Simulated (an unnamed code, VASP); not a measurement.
Hf3B: VASP beside the unnamed code

```xyz
4
Lattice="3.1241 0.0000 0.0000 -1.5620 2.7055 0.0000 0.0000 0.0000 24.1016" Properties=species:S:1:pos:R:3 pbc="T T T"
Hf    1.5620    0.9018    8.5000
Hf    0.0000    1.8037   10.8575
Hf    0.0000    0.0000   13.5450
B     0.0000    1.8037   15.0535
```

Alike in both runs: functional PBEsol; k mesh 9 × 9 × 1; occupations gaussian, width 0.1 eV; no spin polarisation.

The unnamed code relaxed the structure, and its values are those at the end. VASP's run is a single point on that final structure, the one shown.

|  | VASP | unnamed code |
| --- | --- | --- |
| version | VASP 6.6.1 | unnamed code |
| potentials or method | VASP PAW PBE potentials, release 64 (Hf_pv, B) | scalar-relativistic, plane waves, PAW |
| plane-wave cutoff (eV) | 520 | 420 |
| valence electrons in the cell | 33 | 81 |

|  | VASP | unnamed code | unnamed code less VASP |
| --- | --- | --- | --- |
| gap on the k mesh at the Fermi level (eV) | none | none | - |
| rms of the force components (eV/Å) | 0.020 | 0.002 | -0.0185 |

A gap of «none» marks a metal or a gap that the smearing closes. The two sets of potentials don't hold the same shells in valence.

Caveats: the PAW data sets were made with another functional, which shifts forces and pressure a little (VASP). Spin-orbit coupling is left out, which matters for the levels of Hf.
